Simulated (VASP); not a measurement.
# BaZrO3 (Pm-3m) in VASP: settings compared, part 2 of 2

VASP 6.6.1. The steps go on from the part before.

### 5 Dielectric tensor, LDA

INCAR reads:

```
SYSTEM = BaZrO3
PREC = Accurate
ENCUT = 520
EDIFF = 1E-8
ISMEAR = 0
SIGMA = 0.02
LREAL = .FALSE.
LASPH = .TRUE.
NELM = 80
ALGO = Normal
ISIF = 2
LWAVE = .FALSE.
LCHARG = .FALSE.
GGA = CA
LEPSILON = .TRUE.
KPAR = 4
```

KPOINTS reads:

```
Automatic mesh
0
G
  6 6 6
  0 0 0
```

POSCAR reads:

```
BaZrO3
1.0
    4.1913400000      0.0000000000      0.0000000000
    0.0000000000      4.1913400000      0.0000000000
    0.0000000000      0.0000000000      4.1913400000
Ba Zr O
1 1 3
Direct
    0.0000000000      0.0000000000      0.0000000000
    0.5000000000      0.5000000000      0.5000000000
    0.5000000000      0.5000000000      0.0000000000
    0.5000000000      0.0000000000      0.5000000000
    0.0000000000      0.5000000000      0.5000000000
```

Potentials or basis: VASP PAW LDA potentials, release 64 (Ba_sv, Zr_sv, O).

The run is started by

```sh
$ cat potpaw_LDA.64/Ba_sv/POTCAR potpaw_LDA.64/Zr_sv/POTCAR potpaw_LDA.64/O/POTCAR > POTCAR
$ mpirun -np 4 vasp_std > vasp.out
```

OUTCAR:

```text
SYSTEM = BaZrO3
   PREC = Accurate
   ENCUT = 520
   EDIFF = 1E-8
   ISMEAR = 0
   LREAL = .FALSE.
   LASPH = .TRUE.
   NELM = 80
   ISIF = 2
   GGA = CA
   LEPSILON = .TRUE.

 ion  position               nearest neighbor table
   1  0.000  0.000  0.000-   3 2.96   4 2.96   5 2.96   4 2.96   5 2.96   3 2.96   5 2.96   5 2.96
                             3 2.96   4 2.96   4 2.96   3 2.96   2 3.63   2 3.63   2 3.63   2 3.63
   2  0.500  0.500  0.500-   3 2.10   4 2.10   5 2.10   3 2.10   4 2.10   5 2.10   1 3.63   1 3.63
                             1 3.63   1 3.63   1 3.63   1 3.63   1 3.63   1 3.63
   3  0.500  0.500  0.000-   2 2.10   2 2.10   1 2.96   1 2.96   1 2.96   1 2.96
   4  0.500  0.000  0.500-   2 2.10   2 2.10   1 2.96   1 2.96   1 2.96   1 2.96
   5  0.000  0.500  0.500-   2 2.10   2 2.10   1 2.96   1 2.96   1 2.96   1 2.96

  LATTYP: Found a simple cubic cell.
 ALAT       =     4.1913400000

  Lattice vectors:

 A1 = (   4.1913400000,   0.0000000000,   0.0000000000)
 A2 = (   0.0000000000,   4.1913400000,   0.0000000000)
 A3 = (   0.0000000000,   0.0000000000,   4.1913400000)

Analysis of symmetry for initial positions (statically):
=====================================================================
 Subroutine PRICEL returns:
 Original cell was already a primitive cell.

 Routine SETGRP: Setting up the symmetry group for a
 simple cubic supercell.

 Subroutine GETGRP returns: Found 48 space group operations
 (whereof 48 operations were pure point group operations)
 out of a pool of 48 trial point group operations.

The static configuration has the point symmetry O_h .

Analysis of symmetry for dynamics (positions and initial velocities):
=====================================================================
 Subroutine PRICEL returns:
 Original cell was already a primitive cell.

 Routine SETGRP: Setting up the symmetry group for a
[... 739 lines left out ...]
  ---------------------------------------------------
  free energy    TOTEN  =        -0.84087031 eV

  energy without entropy =       -0.84087031

------------------------ aborting loop because EDIFF is reached ----------------------------------------

--------------------------------------- Ionic step        2  -------------------------------------------

------------------------ aborting loop because EDIFF is reached ----------------------------------------

--------------------------------------- Ionic step        3  -------------------------------------------

 Free energy of the ion-electron system (eV)
  ---------------------------------------------------
  ---------------------------------------------------
  free energy    TOTEN  =        -0.84087094 eV

  energy without entropy =       -0.84087094

------------------------ aborting loop because EDIFF is reached ----------------------------------------

 PIEZOELECTRIC TENSOR FIELD DIRECTION 3  (e Angst)
 -----------------------------------------------------------------------------
     0.00498  0.00000  0.00000           ( -0.00005  0.00000 -0.00000)
     0.00000  0.00498 -0.00000           (  0.00000 -0.00005  0.00000)
    -0.00000  0.00000 -0.01031           ( -0.00000  0.00000  0.00007)

 PIEZOELECTRIC TENSOR FIELD DIRECTION 3  (C/m^2)
 -----------------------------------------------------------------------------
     0.00108  0.00000  0.00000
     0.00000  0.00108 -0.00000
    -0.00000  0.00000 -0.00224

 MACROSCOPIC STATIC DIELECTRIC TENSOR (including local field effects in DFT)
 ------------------------------------------------------
           4.937440    -0.000000     0.000000
           0.000000     4.937440     0.000000
          -0.000000    -0.000000     4.937440
 ------------------------------------------------------

 PIEZOELECTRIC TENSOR (including local field effects)  for field in x, y, z        (e  Angst)
          XX          YY          ZZ          XY          YZ          ZX
  --------------------------------------------------------------------------------
  x     0.00000     0.00000     0.00000     0.00000     0.00000     0.00000
  y     0.00000     0.00000     0.00000     0.00000     0.00000     0.00000
  z     0.00000     0.00000     0.00000     0.00000     0.00000     0.00000

 PIEZOELECTRIC TENSOR (including local field effects)  for field in x, y, z        (C/m^2)
          XX          YY          ZZ          XY          YZ          ZX
  --------------------------------------------------------------------------------
  x     0.00000     0.00000     0.00000     0.00000     0.00000     0.00000
  y     0.00000     0.00000     0.00000     0.00000     0.00000     0.00000
  z     0.00000     0.00000     0.00000     0.00000     0.00000     0.00000

 BORN EFFECTIVE CHARGES (including local field effects) (in |e|, cummulative output)
 ---------------------------------------------------------------------------------
 ion    1
    1     2.72321    -0.00000     0.00000
    2    -0.00000     2.72321     0.00000
    3    -0.00000    -0.00000     2.72321
 ion    2
    1     6.11620    -0.00000    -0.00000
    2     0.00000     6.11620    -0.00000
    3     0.00000     0.00000     6.11620
 ion    3
    1    -2.01014     0.00000    -0.00000
    2     0.00000    -2.01014     0.00000
    3    -0.00000     0.00000    -4.81911
 ion    4
    1    -2.01014     0.00000     0.00000
    2     0.00000    -4.81911    -0.00000
    3     0.00000     0.00000    -2.01014
 ion    5
    1    -4.81911    -0.00000     0.00000
    2     0.00000    -2.01014    -0.00000
    3     0.00000     0.00000    -2.01014
```

stdout:

```text
POSCAR found type information on POSCAR BaZrO
 POSCAR found :  3 types and       5 ions
 scaLAPACK will be used
 LDA part: xc-table for (Slater(with rela. corr.)+CA(PZ))
 , standard interpolation
 POSCAR, INCAR and KPOINTS ok, starting setup
 FFT: planning ... GRIDC
 FFT: planning ... GRID_SOFT
 FFT: planning ... GRID
 WAVECAR not read
 entering main loop
 Linear response reoptimize wavefunctions to high precision
 Linear response G [H, r] |phi>, progress :
  Direction:   1
 Linear response G [H, r] |phi>, progress :
  Direction:   2
 Linear response G [H, r] |phi>, progress :
  Direction:   3
 Linear response to external field (no local field effect), progress :
  Direction:   1
 dielectric tensor                  component  1 :     3.775    -0.654    -0.290
 Linear response to external field (no local field effect), progress :
  Direction:   2
 dielectric tensor                  component  2 :    -0.654     5.382    -0.509
 Linear response to external field (no local field effect), progress :
  Direction:   3
 dielectric tensor                  component  3 :    -0.290    -0.509     6.260
 Linear response to external field, progress :
  Direction:   1
 dielectric tensor                  component  1 :     4.937    -0.512    -0.445
 Linear response to external field, progress :
  Direction:   2
 dielectric tensor                  component  2 :    -0.512     4.937    -0.445
 Linear response to external field, progress :
  Direction:   3
 dielectric tensor                  component  3 :    -0.354    -0.604     4.937
 Born effective charges drift removed
```

Run time: 3.9 min. Hardware: 4 MPI ranks of Intel Xeon Platinum 8259CL at 2.50GHz (Skylake/Cascade Lake), shared host; peak memory 0.35 GiB.

Results:

```
Band gap on the k mesh                  : 3.07 eV, indirect (least direct gap 3.29 eV)
Electronic dielectric tensor (diagonal) : 4.94
Born charges (mean of the diagonal)     : Ba +2.72; Zr +6.12; O -2.95 e
```

Levels at points of the mesh, in eV from the valence-band top:
```
           k point  band 17  band 18  band 19  band 20  band 21  band 22  band 23  band 24
(0.00, 0.00, 0.00)    -1.00    -0.22    -0.22    -0.22     3.07     3.07     3.07     4.51
(0.50, 0.00, 0.00)    -1.76    -1.73    -0.45    -0.45     3.52     5.66     5.66     6.33
(0.50, 0.50, 0.00)    -0.93    -0.93    -0.79    -0.08     5.62     5.62     6.39     6.47
(0.50, 0.50, 0.50)    -2.56     0.00     0.00     0.00     5.91     5.91     5.91     6.97
```

Electronic dielectric tensor:
```
4.94 0.00 0.00
0.00 4.94 0.00
0.00 0.00 4.94
```

Born effective charge tensors (e):
atom 1, Ba
```
2.72 0.00 0.00
0.00 2.72 0.00
0.00 0.00 2.72
```
atom 2, Zr
```
6.12 0.00 0.00
0.00 6.12 0.00
0.00 0.00 6.12
```
atom 3, O
```
-2.01  0.00  0.00
 0.00 -2.01  0.00
 0.00  0.00 -4.82
```
atom 4, O
```
-2.01  0.00  0.00
 0.00 -4.82  0.00
 0.00  0.00 -2.01
```
atom 5, O
```
-4.82  0.00  0.00
 0.00 -2.01  0.00
 0.00  0.00 -2.01
```

Caveat: spin-orbit coupling is left out, which moves the levels of the heavy elements. A k mesh can miss the band edges.

### 6 For comparison

An earlier run on the cell as given: functional PBEsol; potentials or basis VASP PAW PBE potentials, release 64 (Ba_sv, Zr_sv, O); cutoff 520 eV; k mesh 6 × 6 × 6; occupations fermi-dirac, width 0.05 eV; no spin polarisation.

* Pressure: -0.1 GPa
* Band gap on the k mesh: 3.11 eV, indirect (least direct gap 3.33 eV)

### 7 Summary

```tsv
task	level	potentials or basis	k mesh	cutoff (eV)	smearing	ladder	GW scheme	GW iterations	cutoff of the response function	frequency points	gap on the mesh (eV)
evGW0 quasiparticle levels	PBE	VASP PAW PBE potentials, release 64 (Ba_sv_GW, Zr_sv_GW, O_GW)	4 × 4 × 4	500	gaussian 0.01 eV	free	evGW0	4	150	50	-
band structure	LDA	VASP PAW LDA potentials, release 64 (Ba_sv, Zr_sv, O)	6 × 6 × 6	520	gaussian 0.02 eV	gaps	-	-	-	-	3.07
dielectric tensor	LDA	VASP PAW LDA potentials, release 64 (Ba_sv, Zr_sv, O)	6 × 6 × 6	520	gaussian 0.02 eV	free	-	-	-	-	3.07
single point	PBEsol	VASP PAW PBE potentials, release 64 (Ba_sv, Zr_sv, O)	6 × 6 × 6	520	fermi-dirac 0.05 eV	free	-	-	-	-	3.11
```

Alike in all rows: no spin polarisation; cell as given.

Caveats: spin-orbit coupling is left out, which moves the levels of the heavy elements; the cutoff is under 1.25 times the usual one of these potentials, so pressure, stress and relaxed cells hold a basis-set (Pulay) error (some runs); bands, screening cutoff and mesh are small and nothing is extrapolated, so the quasiparticle values aren't converged (some runs); the PAW data sets were made with another functional, which shifts forces and pressure a little (some runs).

Total energies depend on the potentials used, so only differences within one code and one set of settings carry meaning.
